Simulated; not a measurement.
# GaSe: the effect of exact exchange

GaSe:

```
Se Ga
1.0
     1.88709    1.08951    8.70470
    -1.88709    1.08951    8.70470
     0.00000   -2.17902    8.70470
Se Ga
2 2
Direct
  0.57597 0.57597 0.57597
  0.75767 0.75767 0.75767
  0.95354 0.95354 0.95354
  0.04681 0.04681 0.04681
```

Measurements of this composition are mostly on another form, of space group No. 187.

Alike in all runs:

```yaml
Program: an electronic-structure code
Task: single point
Functional: HSE06 form with a typed share of exact exchange
Potentials_or_basis: built-in PAW
Cutoff: "420 eV (not typed: the program's choice for these potentials)"
k_mesh: 4 × 4 × 4
Occupations: fermi-dirac, width 0.05 eV
Spin: no spin polarisation
```

```csv
exact exchange,gap on the mesh (eV),pressure (GPa),largest force (eV/Å)
0.05,1.51,1.9,0.20
0.1,1.68,1.6,0.15
0.15,1.87,1.2,0.09
0.2,2.06,0.9,0.12
0.25,2.25,0.6,0.16
0.3,?,?,?
0.4,2.86,-0.3,0.29
0.5,3.24,-0.9,0.37
```

**Question.** What does the run with exact exchange 0.3 give?

**Answer.** gap on the mesh 2.45 eV; pressure 0.3 GPa; largest force 0.20 eV/Å.

Worked out: A parabola through the other rows of the gap on the mesh, of slope 3.91 eV per unit of exact exchange there, gives 2.45 eV, against the run's 2.45. A straight line through the other rows of the pressure, of slope -6.2 GPa per unit of exact exchange, gives 0.3 GPa, against the run's 0.3. A parabola through the other rows of the largest force, of slope 0.607 eV/Å per unit of exact exchange there, gives 0.17 eV/Å, against the run's 0.20.

Caveats: all runs use coarse meshes; the PAW data sets come from PBE, with cores solved anew for the run's functional, which leaves a small shift of forces and pressure; the thresholds are loose for stress.

A k mesh can miss the band edges.

Run times: 8 timed runs behind this (inputs of 4 atoms) needed 90 s to 2.5 min of wall time each (median 2 min), on 2 threads of Intel Xeon at 2.7 GHz. Launch command: `dft run input.yaml --threads 2 --pin off --max-ram 5632MiB --backend cpu --events-out ev --progress --plain --runs-dir out`. The hosts were shared, so the times are rough. The program was a development build.
